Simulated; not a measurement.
**TeWS (P3m1) at 2 levels of theory**

One geometry, relaxed with PBE; plane waves with PAW potentials, scalar-relativistic. No spin polarisation. Gaps are the least over mesh and band path; pressure is positive in compression.

```
Te W S
1.0
     3.35658    0.00000    0.00000
    -1.67829    2.90688    0.00000
     0.00000    0.00000   24.15696
Te W S
2 2 2
Direct
  0.33333 0.66667 0.53626
  0.33333 0.66667 0.37898
  0.33333 0.66667 0.14424
  0.66667 0.33333 0.45764
  0.66667 0.33333 0.08151
  0.66667 0.33333 0.20698
```

```tsv
level	cutoff (eV)	k mesh	gap (eV)	pressure (GPa)
PBE	420	12×12×2	0.08	0.0
```

Q: What comes out on the same cell with r2SCAN?

A:
| level | cutoff (eV) | k mesh | gap (eV) | pressure (GPa) |
| --- | --- | --- | --- | --- |
| r2SCAN | 500 | 12×12×2 | 0.11 | -0.9 |

Spin-orbit coupling matters for the bands of heavy elements and is left out. The cell holds layers, chains or molecules and no dispersion correction was added, so their binding is poorly described.

It was relaxed from a Materials Project cell.

Wall-clock times with 6 atoms in the input, where recorded: PBE cell relaxation, 77 s; PBE single point, 4.2 min; r2SCAN single point, 7.2 min. They ran on one thread of Arm Neoverse V2. The times give a sense of scale, and aren't a controlled comparison. The hosts were shared, so the times are rough. The program was a development build.
